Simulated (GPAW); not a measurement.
Runs of GPAW 26.7.0 on Rh. The structure is hexagonal, space group P6_3/mmc (No. 194). Conventional cell: a = 2.731 Å, b = 2.731 Å, c = 4.428 Å, α = 90.00°, β = 90.00°, γ = 120.00°. Around Rh (site symmetry -6m2) lie 12 Rh at 2.72 to 2.73 Å. This isn't the form of Rh at room conditions, which is fcc.

| level | gap on the mesh (eV) | pressure (GPa) | relaxed volume (Å³/atom) |
| --- | --- | --- | --- |
| PBEsol+D4 | none | -0.1 | 13.45 |
| PBEsol+D3(BJ) | none | 0.0 | (b) |
| PBEsol | none | 0.0 | (a) |
| PBEsol+D3 | none | 0.0 | 13.38 |
| PBEsol+D3(BJ)+ATM | none | 0.0 | 13.44 |

Alike in all rows: task relaxation of cell and atoms; potentials or basis PAW data sets generated in the run's folder for this functional, pw; no spin polarisation; cell relaxed; k mesh 8 × 8 × 5; cutoff (eV) 600; smearing fermi-dirac 0.05 eV.

Question: Estimate the missing entries.

Answer: (a) 13.69; (b) 13.35.

Caveats: the real-space grid changes only in steps as the cell moves; pairwise dispersion overbinds metals, which lowers pressure and volume (some runs).

A k mesh can miss the band edges, and the runs leave out spin-orbit coupling on Rh.

A gap of «none» marks a metal or a gap under the smearing width.

Time and hardware: 5 timed runs behind this (inputs of 2 atoms) needed 59 to 66 s of wall time each (median 62 s), on one thread of Intel Xeon Platinum 8488C (Sapphire Rapids). Among them: PBEsol+D3(BJ) cell relaxation, 59 s; PBEsol cell relaxation, 66 s. Each time covers all that its run computed. The hosts were shared with other jobs.
